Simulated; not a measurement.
# InRh: pressure up to the limit of the methods

The task here is to estimate one member of a computed series from the others.

Program: an electronic-structure code. Level of theory: DFT, PBE, PAW with the program's default frozen-core files, scalar-relativistic. These are calculated values, not measurements.

### The structure to begin with

Symmetry: Pm-3m, No. 221, cubic system. Conventional cell: a = 3.196 Å, b = 3.196 Å, c = 3.196 Å, α = 90.00°, β = 90.00°, γ = 90.00°. In (site symmetry m-3m) is surrounded by 8 Rh at 2.77 Å. Rh (site symmetry m-3m) has 8 In at 2.77 Å as nearest neighbours.

Structure file:

```xyz
2
Lattice="3.1960 0.0000 0.0000 0.0000 3.1960 0.0000 0.0000 0.0000 3.1960" Properties=species:S:1:pos:R:3 pbc="T T T"
In    1.5980    1.5980    1.5980
Rh    0.0000    0.0000    0.0000
```

Whether this phase is the stable one at these pressures isn't tested.

Atoms are numbered in the order of the input: In1, Rh2.

The first run:

The input, input.yaml:

```yaml
crystal:
  lattice:
    - [3.196, 0.0, 0.0]
    - [0.0, 3.196, 0.0]
    - [0.0, 0.0, 3.196]
  atoms:
    - { symbol: In, position: [0.5, 0.5, 0.5] }
    - { symbol: Rh, position: [0.0, 0.0, 0.0] }
kpoints:
  mp_grid: { grid: [11, 11, 11] }
scf:
  occupations: { method: fermi_dirac, width: 0.05 }
hamiltonian:
  xc: pbe
  pseudopotentials: { kind: paw }
output:
  forces: true
  stress: true
  write_density: true
  write_potential: true
  elf: true
  volumetric_format: npy
relax:
  f_tol: 0.01
  max_steps: 30
```

Command:

```console
$ dft run input.yaml --threads 1 --pin off --max-ram 2048MiB --backend cpu --events-out ev --progress --plain --runs-dir out
```

Among the steps run: Atoms relaxed at the given volume, PAW; Volume scaled by 1, PAW; Atoms relaxed at 0.65 of the volume, PAW; Volume scaled by 0.65, PAW; Atoms relaxed at 0.6 of the volume, PAW; Volume scaled by 0.6, PAW; Atoms relaxed at 0.55 of the volume, PAW; Volume scaled by 0.55, PAW.

One of the session's tables, all rows but one given; the rest of the session is left out.

| method | volume over the first | volume (Å³/atom) | pressure (GPa) |
| --- | --- | --- | --- |
| PAW | 1 | 16.323 | 6.38 |
| PAW | 0.65 | ? | ? |
| PAW | 0.6 | 9.794 | 323.94 |
| PAW | 0.55 | 8.977 | 463.01 |

Estimate the missing values for PAW, 0.65.

As computed: volume (Å³/atom): 10.610; pressure (GPa): 227.75. In the column «volume (Å³/atom)» it lies between PAW, 0.6 (9.794) and PAW, 1 (16.323).

Limits of these values: Warnings in the runs' records: stress scf threshold loose, gradients without spin orbit.

Run times: 8 timed runs behind this (inputs of 2 atoms) needed 1 to 3.4 s of wall time each (median 2.5 s), on one thread of Intel Xeon Platinum 8488C (Sapphire Rapids). The hosts were shared with other jobs. The program was a development build.
